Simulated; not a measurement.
# What a change of settings does to a run on HfOs

The cell is COD entry 1523505, as deposited and not checked against the literature; nothing was relaxed. The listed cell was then made from it by scaling, straining or moving an atom.

First run: DFT, PBE, PAW with the program's default frozen-core files, scalar-relativistic.

Command: `dft run input.yaml --threads 1 --pin off --max-ram 2048MiB --backend cpu --events-out ev --progress --plain --runs-dir out` The run took 4 s on 1 thread of Intel(R) Xeon(R) 6975P-C (Granite Rapids) (shared host), peak memory 0.52 GiB.

```yaml
crystal:
  lattice:
    - [3.239, -0.016195, -0.016195]
    - [-0.016195, 3.239, -0.016195]
    - [-0.016195, -0.016195, 3.239]
  atoms:
    - { symbol: Hf, position: [0.0, 0.0, 0.0] }
    - { symbol: Os, position: [0.5, 0.5, 0.5] }
kpoints:
  mp_grid: { grid: [10, 10, 10] }
scf:
  occupations: { method: fermi_dirac, width: 0.05 }
hamiltonian:
  xc: pbe
  pseudopotentials: { kind: paw }
output:
  forces: true
  stress: true
  eigenvalues: true
  efg: { contact_densities: true }
```

Result: converged; pressure 4.36 GPa; no gap on the k mesh; 6 SCF iterations.

Spin–orbit coupling is left out, though it moves levels of the heavy atoms by tenths of an eV or more.

The input is then changed:

```diff
@@ -5,6 +5,6 @@
     - [-0.016195, -0.016195, 3.239]
   atoms:
-    - { symbol: Hf, position: [0.0, 0.0, 0.0] }
-    - { symbol: Os, position: [0.5, 0.5, 0.5] }
+    - { symbol: Hf, position: [0.0, 0.0, 0.0], spin: 0.5 }
+    - { symbol: Os, position: [0.5, 0.5, 0.5], spin: 0.5 }
 kpoints:
   mp_grid: { grid: [10, 10, 10] }
@@ -19,3 +19,7 @@
   eigenvalues: true
   efg: { contact_densities: true }
+basis:
+  ecutwfc: "350 eV"
+magnetization:
+  spin_polarized: true
```

(1) What does the second run give?

## Answers

(1) It converged; pressure 4.37 GPa; moment 0.00 μB; 11 SCF iterations.
